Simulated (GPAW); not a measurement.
Runs of GPAW 26.7.0 on SiO2. It takes space group P3_221 (No. 154, trigonal). The conventional cell has a = 4.917 Å, b = 4.917 Å, c = 5.432 Å, α = 90.00°, β = 90.00°, γ = 120.00°. Around Si (site symmetry 2) lie 4 O at 1.61 to 1.62 Å. Around O (site symmetry 1) lie 2 Si at 1.61 to 1.62 Å. The cell comes from a database or a generator and needn't be the stable form of this composition.

```csv
task,level,potentials or basis,cell,k mesh,cutoff (eV),smearing,random start of the orbitals,smearing order,eigensolver,band path,band points,mesh quality,gap on the mesh (eV),pressure (GPa),largest force (eV/Å)
electron localisation function,PBEsol,"PAW data sets generated in the run's folder for this functional, pw",as given,3 × 3 × 3,680,methfessel-paxton 0.2 eV,yes,1,davidson niter=2,-,-,coarse,(b),4.9,0.43
band structure,r2SCAN,"GPAW PAW data sets (gpaw-data 1.2.1), pw",as given,4 × 4 × 4,800,fermi-dirac 0.05 eV,-,-,-,"GMKGALHA,LM,KH",80,not flagged,6.71,3.4,0.25
Born charges,BP86,"PAW data sets generated in the run's folder for this functional, pw",relaxed,3 × 3 × 3,680,fermi-dirac 0.01 eV,-,-,-,-,-,coarse,5.59,0.0,-
single point,TB-mBJ,"GPAW PAW data sets for LDA (gpaw-data 1.2.1), pw",as given,4 × 4 × 4,800,fermi-dirac 0.05 eV,-,-,-,-,-,not flagged,8.69,-,-
band structure,PBE,"GPAW PAW data sets (gpaw-data 1.2.1), pw",as given,4 × 4 × 4,800,fermi-dirac 0.05 eV,-,-,-,"GMKGALHA,LM,KH",80,not flagged,6.01,9.1,0.53
band structure,mBEEF,"GPAW PAW data sets (gpaw-data 1.2.1), pw",as given,4 × 4 × 3,800,fermi-dirac 0.05 eV,-,-,-,"GMKGALHA,LM,KH",80,coarse,(a),(c),(d)
```

Alike in all rows: no spin polarisation.

Question: Fill in the values left out.

Answer: (a) 6.93; (b) 5.87; (c) 3.6; (d) 0.21.

Caveats: some runs use coarse meshes; the PAW data sets were made with another functional, which shifts forces and pressure a little (some runs); the cutoff is short for stress and forces, so pressures can be off by a GPa or more (some runs); an odd mesh through Γ misses points on the zone boundary, where band edges often lie (some runs); this smearing can pin the Fermi level at a band edge (some runs); the LO-TO splitting is left out (some runs); a model potential gives levels but no total energy (some runs).

Not every run made on this cell is shown here.

Run times: 6 timed runs behind this (inputs of 9 atoms) took 67 s to 37 min of wall time each (median 15 min), on one thread of Arm Neoverse V1 or Arm Neoverse V2. Of these: PBE band structure, 6.8 min; TB-mBJ single point, 11 min; r2SCAN band structure, 19 min; mBEEF band structure, 21 min. This isn't a like-for-like benchmark. The hosts were shared, so the times are rough.
